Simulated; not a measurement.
**NbH$_{2}$: frozen-core PAW against all-electron methods**

```
Nb H
1.0
     0.00000    2.28150    2.28150
     2.28150    0.00000    2.28150
     2.28150    2.28150    0.00000
Nb H
1 2
Direct
  0.00000 0.00000 0.00000
  0.25000 0.25000 0.25000
  0.75000 0.75000 0.75000
```

Atom numbers follow the list: Nb1, H2, H3.

The cell is COD entry 9009022, as deposited and not checked against the literature; nothing was relaxed.

Spin polarisation is left out, and whether a magnetic state lies lower isn't shown here.

All numbers are computed: DFT, PBE, PAW with the program's default frozen-core files, scalar-relativistic; DFT, PBE, all-electron LAPW, scalar-relativistic.

For PAW: a Γ-centred 15×15×15 k mesh, Fermi–Dirac smearing of 0.03 eV, cutoff 420 eV, no spin polarisation. LAPW targets a basis error of 1 meV/atom. The runs share mesh, smearing and spin set-up. Plane-wave (PAW) pressures include the program's estimate of the Pulay term.

Stress and pressure are positive in compression.

Levels count from the Fermi level.

PAW results:

```json
{"quantity": "pressure (GPa)", "PAW": "-0.36"}
{"quantity": "highest filled level at U (eV)", "PAW": "-3.416"}
{"quantity": "lowest empty level at U (eV)", "PAW": "1.208"}
{"quantity": "highest filled level at W (eV)", "PAW": "-3.166"}
{"quantity": "lowest empty level at W (eV)", "PAW": "0.320"}
{"quantity": "highest filled level at L (eV)", "PAW": "-1.212"}
{"quantity": "lowest empty level at L (eV)", "PAW": "2.606"}
```

Question: What does all-electron LAPW give for the same quantities?

Answer: 
| quantity | LAPW |
| --- | --- |
| pressure (GPa) | -0.41 |
| highest filled level at U (eV) | -3.417 |
| lowest empty level at U (eV) | 1.208 |
| highest filled level at W (eV) | -3.167 |
| lowest empty level at W (eV) | 0.319 |
| highest filled level at L (eV) | -1.212 |
| lowest empty level at L (eV) | 2.607 |

Run times: of two timed runs behind this (inputs of 3 atoms), the shorter took 20 s of wall time and the longer 23 s, on one thread (processor not recorded). Launch command: `dft run input.yaml --threads 1 --pin off --max-ram 3072MiB --backend cpu --events-out ev --progress --plain --runs-dir out`. The program was a development build.
